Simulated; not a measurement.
# Settings compared: Rb2GeF6

The command:

```bash
dft run input.yaml --threads 1 --pin off --max-ram 2560MiB --backend cpu --events-out ev --progress --plain --runs-dir out
```

The input file (plane waves):

```yaml
crystal:
  lattice:
    - [5.791188, 0.0, 0.0]
    - [-2.895594, 5.015318, 0.0]
    - [0.0, 0.0, 4.766287]
  atoms:
    - { symbol: Rb, position: [0.3333, 0.6667, 0.695] }
    - { symbol: Rb, position: [0.6667, 0.3333, 0.305] }
    - { symbol: F, position: [0.144, 0.856, 0.213] }
    - { symbol: F, position: [0.144, 0.288, 0.213] }
    - { symbol: F, position: [0.712, 0.856, 0.213] }
    - { symbol: F, position: [0.856, 0.144, 0.787] }
    - { symbol: F, position: [0.288, 0.144, 0.787] }
    - { symbol: F, position: [0.856, 0.712, 0.787] }
    - { symbol: Ge, position: [0.0, 0.0, 0.0] }
  symmetry: { tolerance: 0.0003 }
kpoints:
  mp_grid: { grid: [4, 4, 4], shift: [0, 0, 0] }
magnetization:
  spin_polarized: false
scf:
  occupations: { method: fermi_dirac }
hamiltonian:
  pseudopotentials: { kind: paw }
  xc: pbe
basis:
  ecutwfc: 420
output:
  forces: true
  stress: true
  eigenvalues: true
```

Origin of the cell: a database entry, scaled a little.

The smearing width isn't typed, so it takes its default of 0.1 eV.

Output of this run (shortened):

```
Warning: the atoms were moved onto the symmetric positions of the space group found under crystal.symmetry.tolerance 3.0e-4 (fractional; no operation is sought that the atoms, as they stand i […]
Pseudopotentials: kind: paw
Pseudopotential: Rb, paw, valence charge 9, recommended cutoff 420 eV (normal), Rb.paw
Pseudopotential: F, paw, valence charge 7, recommended cutoff 420 eV (normal), F.paw
Pseudopotential: Ge, paw, valence charge 14, recommended cutoff 420 eV (normal), Ge.paw
Functional definition: PBE
  exchange = pbe_x(kappa = kappa, mu = beta*pi^2/3)
  correlation = pbe_c(beta = beta)
Crystal: 9 atoms, lattice volume = 138.435 Å³
Basis set: ecut = 420 eV, 2691 PW (Γ), exchange–correlation on 80×80×64 points (8 copies of the dense FFT grid, shifted against one another)
Bands: 46, of which v1, the nominal top of the filled ones, is band 37 counted from 1 (36 counted from 0)
Symmetry: 12 space group operations
[… 8 lines left out …]
Initial density: superposition of atomic densities (neutral atoms: chi_scale 0, normalization atom), corrected by the library's trained network
Functional: x = pbe(κ = 0.804, μ = 0.219515), c = pbe(β = 0.066725)
SCF iter   1: F=—  HF=-15687.440809 eV  Δρ=7.77e-4  dr2=3.73e-4  defer=3
SCF iter   2: F=—  HF=-15687.443756 eV  Δρ=4.79e-4  dr2=1.46e-4  defer=3
SCF iter   3: F=—  HF=-15687.443877 eV  Δρ=2.40e-4  dr2=3.43e-5  defer=1
SCF iter   4: F=—  HF=-15687.444173 eV  Δρ=7.48e-5  dr2=4.97e-6  defer=1
SCF iter   5: F=—  HF=-15687.444172 eV  Δρ=4.39e-5  dr2=1.75e-6  defer=1
SCF iter   6: F=—  HF=-15687.444172 eV  Δρ=1.30e-5  dr2=1.47e-7  defer=1
SCF iter   7: F=-15687.444172 eV  HF=-15687.444172 eV  Δρ=1.26e-6  dr2=1.63e-9
SCF 1 converged in 7 iterations: F = -15687.444172 eV  dr2 = 1.63e-9
SCF converged after 7 iterations
Free energy (F): -15687.444172 eV
Harris-Foulkes:  -15687.444172 eV  (|F-HF|=1.24e-9)
Internal energy: -15687.444172 eV  (E = F + TS)
E sigma→0 (E₀):  -15687.444172 eV
Fermi energy:    5.717190 eV
--- Per-component energies (eV) ---
  E_band       = -529.296310
  E_kinetic    = 1747.960229
  E_local      = -8421.797739  (includes V_loc(G=0)·N_el)
  E_nonlocal   = 1216.429578
  E_hartree    = 3342.158264
  E_xc         = -818.403889
  E_vxc        = -956.469871  (∫ρ·V_xc dr)
  E_paw        = -8469.685598  (= ΣΔE_a)
  E_vpaw       = -799.746449  (= ΣTr[D̂ρ^β])
  E_aug_tail   = 0.012621  (compensation charges beyond the density's cutoff)
  E_ewald      = -4284.117639
  E_smearing   = -0.000000  (= −TS)
  Σ components = -15687.444172   (vs F -15687.444172, Δ=0.00e0)
--- Forces (eV/Å), atoms counted from 1 ---
  atom   1  Rb     0.000000     0.000000     0.004718
  atom   2  Rb     0.000000    -0.000000    -0.004718
  atom   3  F      1.327690    -0.766542     0.847159
  atom   4  F      0.000000     1.533085     0.847159
  atom   5  F     -1.327690    -0.766542     0.847159
  atom   6  F     -1.327690     0.766542    -0.847159
  atom   7  F      1.327690     0.766542    -0.847159
  atom   8  F     -0.000000    -1.533085    -0.847159
  atom   9  Ge     0.000000     0.000000     0.000000
  max |Σ_I F_I| component: 4.44e-16 eV/Å
--- Stress (GPa, compression-positive) ---
        9.741449       0.000000       0.000000
        0.000000       9.741449      -0.000000
        0.000000      -0.000000       8.412092
  P = ⅓ Tr σ = 9.2983 GPa (92.983 kbar)
```

The same input was run again with these changes:

1. `kpoints.mp_grid.grid` [4, 4, 4] → [5, 5, 5]
2. `scf.initial_density.chi_scale` default → 0.3
3. `kpoints.mp_grid.grid` [4, 4, 4] → [2, 2, 2]
4. `magnetization` { spin_polarized: false } → { spin_polarized: true, initial_magnetization: 7 }; `scf.max_iter` default → 50; typed moments: none

```tsv
run	end	SCF iterations	P (GPa)	max force component (eV/Å)	gap on mesh (eV)	moment (μB)	ΔE(σ→0) (meV/atom)
base	converged	7	9.30	1.533	6.80	–	0
1	converged	7	9.30	1.533	6.80	–	-0.01
2	converged	12	9.30	1.533	6.80	–	0.00
3	converged	7	9.32	1.530	6.80	–	1.01
4	converged	14	9.30	1.533	6.80	0.00	0.00
```

Energies are compared only where functional, datasets, charge and starting cell are the same.

Run 4: a starting moment was lost.

Time of the base run: 5.4 s of wall time on 1 CPU thread(s) of a shared host, from the program's own first density.
